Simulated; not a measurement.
# InTe under strain

Level of theory: DFT PBE, scalar-relativistic, plane waves, PAW. Settings: 420 eV cutoff, 12×12×12 k-mesh, Gaussian smearing of 0.10 eV, no spin polarisation.

Reference structure (relaxed):

```yaml
crystal:
  lattice:
    - [3.88313, 0.00000, 0.00000]
    - [0.00000, 3.88313, 0.00000]
    - [0.00000, 0.00000, 3.88313]
  atoms:
    - { symbol: In, position: [0.00000, 0.00000, 0.00000] }
    - { symbol: Te, position: [0.50000, 0.50000, 0.50000] }
```

Deformation: uniaxial strain along c, with the lengths of a and b and the atoms relaxed and the angles held, all within the symmetry that the strain leaves. Energies are extrapolated to zero smearing. Stress is positive in compression, on the Cartesian axes of the cell above. The crystal is soft along this strain: near the reference the energy changes by no more than the mesh and smearing resolve.

A cell with an odd number of electrons and no spin polarisation is a metal by construction and may be lower with spin.

| strain (%) | ΔE (meV/atom) | a (Å) | b (Å) | c (Å) | σxx (GPa) | σyy (GPa) | σzz (GPa) |
| --- | --- | --- | --- | --- | --- | --- | --- |
| -6.0 | 0.9 | 4.015 | 4.015 | 3.650 | 0.00 | 0.00 | 0.29 |
| -4.0 | -0.7 | 3.962 | 3.962 | 3.728 | 0.01 | 0.01 | 0.39 |
| -2.0 | -1.0 | 3.926 | 3.926 | 3.805 | 0.00 | 0.00 | -0.06 |
| +0.0 | 0.0 | 3.883 | 3.883 | 3.883 | 0.03 | 0.03 | 0.03 |
| +2.0 | -0.3 | 3.851 | 3.851 | 3.961 | 0.00 | 0.00 | -0.21 |
| +4.0 | 1.4 | 3.829 | 3.829 | 4.038 | 0.00 | 0.00 | -0.97 |
| +6.0 | 5.9 | 3.811 | 3.811 | 4.116 | 0.00 | 0.00 | -1.66 |

Wall-clock times with 2 atoms in the input, where recorded: PBE single point, 5.6 s; PBE cell relaxation (6 runs), 36 to 51 s each. They ran on one thread (processor not recorded). This isn't a like-for-like benchmark. The program was a development build.
